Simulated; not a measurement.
Sensitivity of the gradients in Cs4PbBr6 to the input

This input was run with an electronic-structure code:

```yaml
crystal:
  lattice:
    - [6.8611, 3.9612579319, 5.7663333333]
    - [-6.8611, 3.9612579319, 5.7663333333]
    - [0.0, -7.9225158639, 5.7663333333]
  atoms:
    - { symbol: Cs, position: [0.6262806574, 0.8737193426, 0.25] }
    - { symbol: Cs, position: [0.25, 0.6262806574, 0.8737193426] }
    - { symbol: Cs, position: [0.8737193426, 0.25, 0.6262806574] }
    - { symbol: Cs, position: [0.3737193426, 0.1262806574, 0.75] }
    - { symbol: Cs, position: [0.75, 0.3737193426, 0.1262806574] }
    - { symbol: Cs, position: [0.1262806574, 0.75, 0.3737193426] }
    - { symbol: Cs, position: [0.25, 0.25, 0.25] }
    - { symbol: Cs, position: [0.75, 0.75, 0.75] }
    - { symbol: Pb, position: [0.0, 0.0, 0.0] }
    - { symbol: Pb, position: [0.5, 0.5, 0.5] }
    - { symbol: Br, position: [0.9275301968, 0.703379545, 0.0620153183] }
    - { symbol: Br, position: [0.0620153183, 0.9275301968, 0.703379545] }
    - { symbol: Br, position: [0.703379545, 0.0620153183, 0.9275301968] }
    - { symbol: Br, position: [0.4379846817, 0.796620455, 0.5724698032] }
    - { symbol: Br, position: [0.796620455, 0.5724698032, 0.4379846817] }
    - { symbol: Br, position: [0.5724698032, 0.4379846817, 0.796620455] }
    - { symbol: Br, position: [0.0724698032, 0.296620455, 0.9379846817] }
    - { symbol: Br, position: [0.9379846817, 0.0724698032, 0.296620455] }
    - { symbol: Br, position: [0.296620455, 0.9379846817, 0.0724698032] }
    - { symbol: Br, position: [0.5620153183, 0.203379545, 0.4275301968] }
    - { symbol: Br, position: [0.203379545, 0.4275301968, 0.5620153183] }
    - { symbol: Br, position: [0.4275301968, 0.5620153183, 0.203379545] }
kpoints:
  mp_grid: { grid: [3, 3, 3] }
scf:
  occupations: { method: fermi_dirac, width: 0.02 }
  max_iter: 80
hamiltonian:
  xc: pbe
  pseudopotentials: { kind: paw }
output:
  forces: true
  stress: true
  populations: true
  efg:
    quadrupole_moments_barn: { Cs: -0.00343, Br: 0.2579 }
    contact_densities: true
basis:
  ecutwfc: 30
```

It converged. Of its output the block on the nuclei alone is shown, without the SCF iterations, energies, forces and stress (one atom of each set):

```
--- PAW observables at the nuclei: V_zz in 10²¹ V/m², potentials from the cell's mean, atoms counted from 1 ---
  atom   1  Cs V_zz =    -2.663752   η = 0.8700   by run symmetry: allowed   C_q = +0.2209 MHz
            electrostatic potential = -9353.784613 V   contact ρ = none
  atom   7  Cs V_zz =    -7.488105   η = 0.0000   by run symmetry: allowed   C_q = +0.6210 MHz
            electrostatic potential = -9354.124975 V   contact ρ = none
  atom   9  Pb V_zz =    -9.603706   η = 0.0000   by run symmetry: allowed
            electrostatic potential = -17401.238811 V   contact ρ = none
  atom  11  Br V_zz =    -0.608888   η = 0.7270   by run symmetry: allowed   C_q = -3.7970 MHz
            electrostatic potential = -4892.247180 V   contact ρ = none
```

(1) Can these gradients be trusted, and how do they compare with a run on standard settings?

Results:

(1) No. Against the standard input the change is `basis.ecutwfc`: not typed → 30; `scf.max_iter`: not typed → 80. A site carries the number of its first atom; V_zz in 10²¹ V/m².

```tsv
site	V_zz standard	η standard	V_zz here	η here
Cs1	-2.94	0.18	-2.66	0.87
Cs7	-7.07	0.00	-7.49	0.00
Pb	-1.16	0.00	-9.60	0.00
Br	11.05	0.17	-0.61	0.73
```

The largest change of V_zz along a kept axis is on Pb, from -1.16 to -9.60. In per cent, |V_zz| changes by -9 to +6 on Cs (all sites that start above 2, bar those whose gradient vanishes or changes sign or whose main axis turns by over 40°). Where |V_zz| stays above 0.1 and the axes keep their order, η moves most on Cs1, from 0.18 to 0.87. On Br the largest principal value lies along another axis in the second run, so the two V_zz can't be compared directly. At these positions, which the reference run relaxed to, the changed run has forces up to 2.2 eV/Å, so its atoms aren't at their own equilibrium. Its pressure is -17 GPa, against 1 GPa in the reference run. The gap closes in the changed run, so its gradients also hang on the k-mesh and the smearing. New warnings: cutoff below recommended. The changed input holds a cutoff far too low, so its numbers aren't properties of the crystal.

On the reference run: Spin–orbit coupling is left out, which by the program's warning shifts gradients at and beside heavy atoms such as Pb by some per cent, and by up to a factor of two.

Timing: of two timed runs behind this (inputs of 22 atoms), the shorter took 9.8 s of wall time and the longer 74 s, on one thread of Intel Xeon 6975P-C (Granite Rapids). Launch command: `dft run input.yaml --threads 1 --pin off --max-ram 3072MiB --backend cpu --events-out ev --progress --plain --runs-dir out`. The hosts were shared, so the times are rough. The program was a development build.
